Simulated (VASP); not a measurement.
The system is LaCoO3.

```
La Co O
1.0
     3.82000    0.00000    0.00000
     0.00000    3.82000    0.00000
     0.00000    0.00000    3.82000
La Co O
1 1 3
Cartesian
  0.0000 0.0000 0.0000
  1.9100 1.9100 1.9100
  1.9100 1.9100 0.0000
  0.0000 1.9100 1.9100
  1.9100 0.0000 1.9100
```

Measurements of this composition are mostly on another form, of space group No. 167.

```yaml
Program: VASP 6.6.1
Task: relaxation of cell and atoms
Functional: LDA
Potentials_or_basis: VASP PAW LDA potentials, release 64 (La, Co, O)
Cutoff: 600 eV
k_mesh: 8 × 8 × 8
Occupations: gaussian, width 0.03 eV
Spin: no spin polarisation
```

At the start: pressure -14.7 GPa; volume 11.15 Å³/atom.

Question: Where does the relaxation end?

Answer: Over 4 steps the energy falls by 38.9 meV/atom and the volume is 10.35 Å³/atom (-7.1 %); space group Pm-3m (No. 221, to 0.05 Å).

The path:
| step | energy change (eV) | largest force (eV/Å) | pressure (GPa) | volume (Å³) |
| --- | --- | --- | --- | --- |
| 1 | 0.0000 | 0.0000 | -14.70 | 55.74 |
| 2 | 0.0569 | 0.0000 | 22.24 | 47.89 |
| 3 | -0.1946 | 0.0000 | -0.30 | 51.85 |
| 4 | -0.1947 | 0.0000 | 0.06 | 51.77 |

Final structure:
```
CELL_PARAMETERS angstrom
3.72705 0.00000 0.00000
0.00000 3.72705 0.00000
0.00000 0.00000 3.72705
ATOMIC_POSITIONS crystal
La 0.00000 0.00000 0.00000
Co 0.50000 0.50000 0.50000
O 0.50000 0.50000 0.00000
O 0.00000 0.50000 0.50000
O 0.50000 0.00000 0.50000
```

Caveat: the run has no spin polarisation.

Cost: the LDA cell relaxation behind this (5 atoms in its input) took 74 s (wall time) on one MPI rank of Intel Xeon 6975P-C (Granite Rapids). Launch command: `mpirun -np 1 vasp_std > vasp.out`. The host was shared, so the time is rough.
